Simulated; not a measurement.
# ScBi: a trial structure relaxed

Aim: relax ScBi from this start, structure listed in a database for this formula (Fm-3m, No. 225), and see where it ends.

Computed with an electronic-structure code (DFT PBE, scalar-relativistic, plane waves, PAW, unless a step's input says otherwise).

1 further run of the same task is left out (it didn't finish).

### 1 The starting structure

Symmetry: Fm-3m, No. 225, cubic system. Conventional cell: a = 6.024 Å, b = 6.024 Å, c = 6.024 Å, α = 90.00°, β = 90.00°, γ = 90.00°. Sc (site symmetry m-3m) is surrounded by 6 Bi at 3.01 Å. Bi (site symmetry m-3m) is surrounded by 6 Sc at 3.01 Å.

Structure file:

```cif
data_structure
_symmetry_space_group_name_H-M 'Fm-3m'
_symmetry_Int_Tables_number 225
_cell_length_a 6.0242
_cell_length_b 6.0242
_cell_length_c 6.0242
_cell_angle_alpha 90.000
_cell_angle_beta 90.000
_cell_angle_gamma 90.000
_cell_volume 218.62
loop_
_atom_site_label
_atom_site_type_symbol
_atom_site_symmetry_multiplicity
_atom_site_Wyckoff_symbol
_atom_site_fract_x
_atom_site_fract_y
_atom_site_fract_z
_atom_site_occupancy
Sc1 Sc 4 b 0.50000 0.00000 0.00000 1
Bi1 Bi 4 a 0.00000 0.00000 0.00000 1
```

### 2 Probe: one point at the start

File input.yaml:

```yaml
crystal:
  lattice:
    - [0.0, 3.0120973178, 3.0120973178]
    - [3.0120973178, 0.0, 3.0120973178]
    - [3.0120973178, 3.0120973178, 0.0]
  atoms:
    - { symbol: Sc, position: [0.5, 0.5, 0.5] }
    - { symbol: Bi, position: [0.0, 0.0, 0.0] }
basis:
  ecutwfc: 420
kpoints:
  mp_grid: { grid: [6, 6, 6] }
hamiltonian:
  xc: pbe
scf:
  occupations: { method: gaussian, width: 0.1 }
  lower_state_search: "off"
output:
  forces: true
  stress: true
  eigenvalues: true
```

Run with:

```console
$ dft run input.yaml --threads 1 --pin off --max-ram 2560MiB --backend cpu --events-out ev --progress --plain --runs-dir out
```

Output (excerpt; [...] marks lines left out):

```text
[...]
SCF converged after 6 iterations
Free energy (F): -14533.718086 eV
[...]
E sigma→0 (E₀):  -14533.715924 eV
Entropy (-TS):   -0.004323 eV (-2.162 meV/atom)
Fermi energy:    10.643354 eV
[...]
--- Forces (eV/Å), atoms counted from 1 ---
  atom   1  Sc     0.00000000    -0.00000000    -0.00000000
  atom   2  Bi    -0.00000000     0.00000000    -0.00000000
[...]
--- Stress (GPa, compression-positive) ---
        0.241884      -0.000000      -0.000000
        0.000000       0.241884       0.000000
       -0.000000      -0.000000       0.241884
  P = ⅓ Tr σ = 0.2419 GPa (2.419 kbar)
--- Band table (eV; the first three rows and the last of 16) ---
  k-point 0: bands = ["-39.4076", "-18.0239", "-18.0239", "-18.0239", "-11.3696", "-11.3696", "-11.3163", "-11.3163", "-11.3163", "-0.8277", "11.4928", "11.4928", "11.4928", "11.8464", "11.8464", "12.0141", "12.0141"]
[...]
```

Wall time 2 s (1 thread of Intel Xeon Platinum 8259CL at 2.50GHz (Skylake/Cascade Lake), shared host); peak memory 0.38 GiB.

Read-out: pressure 0.2 GPa, largest force 0.00 eV/Å, gap on this mesh none (metal). The gap decides the next run's mesh: 16×16×16 points.

### 3 The relaxation

input.yaml, as its differences from that of step 2:

```diff
@@ -11,3 +11,3 @@
 kpoints:
-  mp_grid: { grid: [6, 6, 6] }
+  mp_grid: { grid: [16, 16, 16] }
 hamiltonian:
@@ -16,3 +16,2 @@
   occupations: { method: gaussian, width: 0.1 }
-  lower_state_search: "off"
 output:
@@ -21 +20,6 @@
   eigenvalues: true
+relax:
+  adjacent_minimum: "off"
+  f_tol: 0.01
+  max_steps: 80
+  cell: { stress_tol: 0.05 }
```

Run with:

```console
$ dft run input.yaml --threads 1 --pin off --max-ram 2560MiB --backend cpu --events-out ev --progress --plain --runs-dir out
```

Output (excerpt; [...] marks lines left out):

```text
Warning: RAYON_NUM_THREADS=1 ignored (pool sized by the plan → 1); use --threads N
[...]
Pseudopotentials: kind: paw
Pseudopotential: Sc, paw, valence charge 11, recommended cutoff 420 eV (normal), Sc.paw
Pseudopotential: Bi, paw, valence charge 15, recommended cutoff 420 eV (normal), Bi.paw
Functional definition: PBE
[...]
Crystal: 2 atoms, lattice volume = 54.656 Å³
Basis set: ecut = 420 eV, 1067 PW (Γ), exchange–correlation on 60×60×60 points (8 copies of the dense FFT grid, shifted against one another)
Bands: 17, of which v1, the nominal top of the filled ones, is band 13 counted from 1 (12 counted from 0)
Symmetry: 48 space group operations
Space group: Fm-3m (ITA 225), of the structure as read, at distance tolerance 3.8e-5 Å
k-points: 145 of 4096
[...]
SCF iter   1: F=—  HF=-14533.724287 eV  |F-HF|=—  |Δ(HF+E_count)|=         —  Δρ=1.83e-3  dr2=3.11e-3  ethr=1.77e-3  ⟨swp⟩=4.3  Hψ=10185  notcnv=0
[...]
       -0.000707      -0.000000      -0.000000
       -0.000000      -0.000707      -0.000000
       -0.000000      -0.000000      -0.000707
  P = ⅓ Tr σ = -0.0007 GPa (-0.007 kbar)
--- Band table (eV; the first three rows and the last of 145) ---
  k-point 0: bands = ["-39.4642", "-18.0795", "-18.0795", "-18.0795", "-11.4186", "-11.4186", "-11.3655", "-11.3655", "-11.3655", "-0.8626", "11.4447", "11.4447", "11.4447", "11.7951", "11.7951", "11.9579", "11.9579"]
[...]
--- Relaxed structure (3 steps of the walk, 3 accepted, 1 SCFs on fresh bases) ---
  F+E_penalty+E_count = -14533.72431166 eV   max|allowed force component| = 1.170e-29 eV/Å   (the final SCF, on the basis selected at the relaxed cell)
  cell:  # Å, volume = 54.8347 Å³
    - [-3.566760423026913e-34, 3.0153775377525083, 3.0153775377525083]
    - [3.0153775377525083, -6.114446439474708e-34, 3.0153775377525083]
    - [3.0153775377525083, 3.0153775377525083, 1.0190744065791177e-34]
  atoms:
    - { symbol: Sc, position: [0.5, 0.5, 0.5] }
    - { symbol: Bi, position: [-1.2488248304385678e-37, 1.2488248305866747e-36, 1.914864740256283e-36] }
```

Wall time 35 s (1 thread of Intel Xeon Platinum 8259CL at 2.50GHz (Skylake/Cascade Lake), shared host); peak memory 0.5 GiB.

Relaxation path:

```
step  E - E(step 1) (eV/cell)  largest force component (eV/Å)  pressure (GPa)  volume (Å³)
   1                   0.0000                          0.0000            0.19        54.66
   2                   0.0000                          0.0000           -0.12        54.95
   3                  -0.0001                          0.0000            0.00        54.83
   4                  -0.0001                          0.0000            0.00        54.83
```

Step 1 is the start. Step 4 repeats the geometry before it on a plane-wave basis chosen anew for that cell, so its energy need not be comparable with the rows above.

Lengths and angles in the start's conventional setting:

|  | before | after | change |
| --- | --- | --- | --- |
| a (Å) | 6.024 | 6.031 | +0.1 % |
| b (Å) | 6.024 | 6.031 | +0.1 % |
| c (Å) | 6.024 | 6.031 | +0.1 % |
| volume (Å³/atom) | 27.33 | 27.42 | +0.3 % |
| shortest distance (Å) | 3.012 | 3.015 | +0.1 % |
| space group (0.01 Å) | Fm-3m | Fm-3m | same |

The run keeps the 48 symmetry operations of the start, so it could not have lowered the symmetry.

### 4 Results

Formation energies count from the elements, computed with the same settings in runs not shown here.

| quantity | value |
| --- | --- |
| cell (conventional) | a = 6.031 Å, b = 6.031 Å, c = 6.031 Å, α = 90.00°, β = 90.00°, γ = 90.00° |
| space group | Fm-3m (No. 225) |
| volume | 27.42 Å³/atom |
| gap on the mesh | none (metal) |
| formation energy from the elements | -0.682 eV/atom |

What this shows: The space group stayed Fm-3m, and from the first guess the volume went from 27.33 to 27.42 Å³/atom. With -0.68 eV/atom it lies under the elements, which doesn't yet make it stable against other compounds of them. Spin-orbit coupling is left out for Bi.
